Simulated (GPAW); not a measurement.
Crystal: Tl.

```
Tl
1.0
    -1.73681    1.89141    1.59024
     1.79693   -2.26872    2.02768
     1.90391    2.43583   -1.96756
Tl
1
Direct
  0.00000 0.00000 0.00000
```

This isn't the form of Tl at room conditions, which is hcp.

The cell isn't the ideal one: cell sheared at random, sigma 0.1, atoms nudged by 0.01 Å.

```yaml
Program: GPAW 26.7.0
Task: relaxation of cell and atoms
Functional: SCAN
Potentials_or_basis: GPAW PAW data sets (gpaw-data 1.2.1)
Cutoff: 600 eV
Basis: pw
k_mesh: 7 × 6 × 6
Occupations: fermi-dirac, width 0.05 eV
Spin: no spin polarisation
```

At the start: pressure 2.1 GPa; volume 28.64 Å³/atom.

How do energy, volume and symmetry change on relaxing?

Over 20 steps the energy falls by 61.3 meV/atom and the volume is 29.52 Å³/atom (+3.1 %); space group C2/m (No. 12, to 0.05 Å).

Step by step:
```
step  energy change (eV)  largest force (eV/Å)  pressure (GPa)  volume (Å³)
   1              0.0000                0.0000            2.11        28.64
   2             -0.0097                0.0000            1.32        29.11
   3             -0.0193                0.0000           -0.04        30.06
   4             -0.0209                0.0000           -0.38        30.29
   5             -0.0251                0.0000           -1.00        30.67
   6             -0.0266                0.0000           -1.33        30.87
   7             -0.0355                0.0000           -1.14        30.60
   8             -0.0481                0.0000           -0.23        29.64
   9             -0.0498                0.0000            0.17        29.32
  10             -0.0504                0.0000            0.19        29.31
  11             -0.0572                0.0000           -0.02        29.60
  12             -0.0256                0.0000           -0.81        30.72
  13             -0.0592                0.0000           -0.30        29.84
  14             -0.0597                0.0000           -0.20        29.75
  15             -0.0601                0.0000            0.04        29.51
  16             -0.0607                0.0000           -0.02        29.57
  17             -0.0610                0.0000            0.03        29.52
  18             -0.0612                0.0000            0.07        29.48
  19             -0.0613                0.0000            0.07        29.48
  20             -0.0613                0.0000            0.02        29.52
```

Final structure:
```
Tl
1.0
    -1.92085    2.04379    2.01194
     1.84524   -2.03414    1.98246
     1.85246    1.95628   -2.06093
Tl
1
Direct
  0.00000 0.00000 0.00000
```

Caveat: the k mesh is coarse (spacing up to 0.40 Å⁻¹), so the values aren't converged; the real-space grid changes only in steps as the cell moves; the PAW data sets were made with another functional, which shifts forces and pressure a little.

The SCAN cell relaxation behind this took 27 min (wall time) on one thread of Arm Neoverse V2. The host was shared with other jobs, which can slow a run.
